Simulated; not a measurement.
**ThTeO: all-electron results**

```xyz
6
Lattice="4.1180 0.0000 0.0000 0.0000 4.1180 0.0000 0.0000 0.0000 7.5490" Properties=species:S:1:pos:R:3 pbc="T T T"
Th    0.0000    2.0590    1.3588
Th    2.0590    0.0000    6.1902
Te    0.0000    2.0590    4.7559
Te    2.0590    0.0000    2.7931
O     0.0000    0.0000    0.0000
O     2.0590    2.0590    0.0000
```

Atoms are numbered in the order listed.

Conventional cell: a = 4.118 Å, b = 4.118 Å, c = 7.549 Å, α = 90.00°, β = 90.00°, γ = 90.00°. Around Th (atom 1) lie 4 O at 2.47 Å. Te (atom 3) has 5 Th at 3.25 to 3.40 Å and 4 O at 3.47 Å and 4 Te at 3.51 Å as nearest neighbours. O (atom 5) has 4 Th at 2.47 Å as nearest neighbours.

The geometry is COD entry 9009187, unchecked; take it as a test cell. It differs from other determinations.

Spin–orbit coupling is left out, though it moves levels of the heavy atoms by tenths of an eV or more.

Methods: DFT, PBE, all-electron LAPW, scalar-relativistic; DFT, PBE, PAW with the program's default frozen-core files, scalar-relativistic.

For LAPW: a Γ-centred 6×6×3 k mesh, Fermi–Dirac smearing of 0.01 eV, basis error target 1 meV/atom, no spin polarisation. PAW takes a cutoff of 420 eV at this cell. The runs share mesh, smearing and spin set-up. Values come from LAPW unless marked.

```yaml
Band_gap: none at this level of theory (metallic, semimetallic, or a small gap that the functional closes)
Volume_per_atom: 21.34 Å³
```

Question: Give the computed value. Density of states at the Fermi level (0.2 eV bin).

Answer: 0.01 states/eV per cell.

Question: Predict this quantity. Stress xx, yy, zz (compression positive).

Answer: 1.36, 1.36, 0.48 GPa.

Question: Predict this quantity. Löwdin charges (with 0.15 e of the cell spilling out of the atomic basis, so their sizes and signs hang on that basis).

Answer: Th1 0.67, Te3 -0.06, O5 -0.53 e.

Question: Predict this quantity. Largest force.

Answer: 1.378 eV/Å on Th2.

Question: Predict this quantity. Bader charges (from the PAW run).

Answer: Th1 +2.29, Te3 -0.96, O5 -1.33 e.

Question: Give the computed value. Pressure at this cell.

Answer: 1.07 GPa.

Of two timed runs behind this (inputs of 6 atoms), the shorter took 25 s of wall time and the longer 81 s, on 2 threads (processor not recorded). The program was a development build.
